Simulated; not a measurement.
Runs of the program on TaSe2. It takes space group P-3m1 (No. 164, trigonal). Conventional cell: a = 3.510 Å, b = 3.510 Å, c = 6.600 Å, α = 90.00°, β = 90.00°, γ = 120.00°. Ta (site symmetry -3m) is surrounded by 6 Se at 2.60 Å. Se (site symmetry 3m) is surrounded by 3 Ta at 2.60 Å. The cell is a database's computed one.

| task | level | k mesh | cutoff (eV) | smearing | points for each segment of the path | atoms under strain | gap on the mesh (eV) | pressure (GPa) | largest force (eV/Å) |
| --- | --- | --- | --- | --- | --- | --- | --- | --- | --- |
| band structure | r2SCAN | 9 × 9 × 4 | 500 | fermi-dirac 0.05 eV | 14 | - | none | (a) | 0.01 |
| single point | PBE | 9 × 9 × 4 | 420 | gaussian 0.012 eV | - | - | none | 1.2 | 0.31 |
| elastic constants | LDA | 7 × 7 × 3 | 420 | fermi-dirac 0.05 eV | - | relaxed | none | (b) | - |
| single point | PBE | 9 × 9 × 4 | 420 | gaussian 0.015 eV | - | - | none | 1.2 | 0.31 |
| elastic constants | PBEsol | 7 × 7 × 3 | 420 | fermi-dirac 0.05 eV | - | clamped | none | -2.6 | 0.04 |

Alike in all rows: potentials or basis built-in PAW; no spin polarisation; cell as given.

Question: Fill in the values left out.

Answer: (a) -0.2; (b) -4.1.

Caveats: the PAW data sets come from PBE, with cores solved anew for the run's functional, which leaves a small shift of forces and pressure (some runs); this functional lacks dispersion, which binds the layers, so the pressure and a relaxed spacing across them are unreliable (some runs); spin-orbit coupling is left out, which moves the levels of the heavy elements (some runs); the cell is more than 3 GPa from zero pressure, which shifts response properties (some runs); the elastic tensor has a negative eigenvalue, so either the cell is unstable as it stands or the mesh is too thin (some runs); elastic constants of metals need much finer meshes, so these are rough (some runs).

A k mesh can miss the band edges, and the runs leave out spin-orbit coupling on Se, Ta.

A gap of «none» marks a metal or a gap under the smearing width.

Wall time of the runs with 3 atoms in the input: PBE single point (2 runs), 1.6 to 1.7 s each; PBEsol elastic-constant run, 7 s; r2SCAN band structure, 7.7 s; LDA elastic-constant run, 17 s. They ran on 2 threads of various AMD EPYC and Intel Xeon processors. Launch command: `dft run input.yaml --threads 2 --pin off --max-ram 5632MiB --backend cpu --events-out ev --progress --plain --runs-dir out`. Each time covers all that its run computed. The hosts were shared, so the times are rough. The program was a development build.
